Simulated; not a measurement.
# Hf3N4: the band gap up the ladder of functionals

One table from this session's results is given with a row withheld; the runs are named, their logs left out.

Code: an electronic-structure code. PAW datasets, plane waves. The values are computed, spin-unpolarised, and not measurements.

## The system as given

The cell was relaxed beforehand with r2SCAN.

Space group Fd-3m (No. 227), cubic; conventional cell a = 9.043 Å, 13.20 Å³ an atom. Hf has 6 N at 2.19 Å; Hf has 4 N at 2.08 Å; N has 4 Hf at 2.08–2.19 Å.

The structure in full:

```cif
data_structure
_symmetry_space_group_name_H-M 'Fd-3m:1'
_symmetry_Int_Tables_number 227
_cell_length_a 9.0428
_cell_length_b 9.0428
_cell_length_c 9.0428
_cell_angle_alpha 90.000
_cell_angle_beta 90.000
_cell_angle_gamma 90.000
_cell_volume 739.45
loop_
_atom_site_label
_atom_site_type_symbol
_atom_site_symmetry_multiplicity
_atom_site_Wyckoff_symbol
_atom_site_fract_x
_atom_site_fract_y
_atom_site_fract_z
_atom_site_occupancy
Hf1 Hf 16 c 0.87500 0.87500 0.12500 1
Hf2 Hf 8 b 0.25000 0.75000 0.25000 1
N1 N 32 e 0.13274 0.13274 0.36726 1
```

Set-up of the first run:

Contents of input.yaml:

```yaml
crystal:
  lattice:
    - [0.0, 4.5214066129, 4.5214066129]
    - [4.5214066129, 0.0, 4.5214066129]
    - [4.5214066129, 4.5214066129, 0.0]
  atoms:
    - { symbol: Hf, position: [0.625, 0.625, 0.125] }
    - { symbol: Hf, position: [0.625, 0.625, 0.625] }
    - { symbol: Hf, position: [0.25, 0.25, 0.25] }
    - { symbol: Hf, position: [0.625, 0.125, 0.625] }
    - { symbol: Hf, position: [0.0, 0.0, 0.0] }
    - { symbol: Hf, position: [0.125, 0.625, 0.625] }
    - { symbol: "N", position: [0.8672585148, 0.8672585148, 0.3982244557] }
    - { symbol: "N", position: [0.8672585148, 0.3982244557, 0.8672585148] }
    - { symbol: "N", position: [0.3982244557, 0.8672585148, 0.8672585148] }
    - { symbol: "N", position: [0.8672585148, 0.8672585148, 0.8672585148] }
    - { symbol: "N", position: [0.3827414852, 0.3827414852, 0.3827414852] }
    - { symbol: "N", position: [0.8517755443, 0.3827414852, 0.3827414852] }
    - { symbol: "N", position: [0.3827414852, 0.3827414852, 0.8517755443] }
    - { symbol: "N", position: [0.3827414852, 0.8517755443, 0.3827414852] }
kpoints:
  mp_grid: { grid: [6, 6, 6] }
  band_path:
    path:
      - [[0.0, 0.0, 0.0], [0.5, -8.874683963325e-35, 0.5], [0.625, 0.25, 0.625]]
      - [[0.375, 0.375, 0.75], [0.0, 0.0, 0.0], [0.5, 0.5, 0.5], [0.5, 0.25, 0.75], [0.5, -8.874683963325e-35, 0.5]]
    npoints: 10
hamiltonian:
  xc: pbe
scf:
  occupations: { method: fermi_dirac, width: 0.02 }
  n_extra_bands: 7
output:
  forces: true
  stress: true
  eigenvalues: true
```

Steps of the session up to this table: Band structure with PBE; r2SCAN; HSE06; PBE+SOC at the same geometry; PBE0 at the same geometry.

One of the session's tables, all rows but one given; the rest of the session is left out.

```
  level  gap (eV)
    PBE      0.90
 r2SCAN         ?
  HSE06      1.93
PBE+SOC      0.91
   PBE0      2.62
```

Q: Estimate the row for r2SCAN from the others.

As computed: gap (eV): 1.29. In the column «gap (eV)» it lies between PBE+SOC (0.91) and HSE06 (1.93).

Meshes: PBE 6×6×6, r2SCAN 6×6×6, HSE06 4×4×4, PBE+SOC 6×6×6, PBE0 4×4×4

In words: PBE gives the least gap, 0.90 eV, and PBE0 the largest, 2.62 eV. PBE reaches 47 % of the HSE06 value, and r2SCAN 67 %. PBE0 lies 0.69 eV above HSE06, which differs from it by screening the long-range exchange.

To keep in mind: Warnings in the runs' records: stress scf threshold loose, stress exchange threshold loose.

Time and hardware: 5 timed runs behind this (inputs of 14 atoms) needed 4.3 s to 2.3 min of wall time each (median 11 s), on one NVIDIA H100 GPU, with 2 threads of AMD EPYC 7R13 (Zen 3). Among them: r2SCAN single point, 4.3 s; PBE band structure, 11 s; HSE06 single point, 2.2 min; PBE0 single point, 2.3 min. The times give a sense of scale, and aren't a controlled comparison. The hosts were shared with other jobs. The program was a development build.
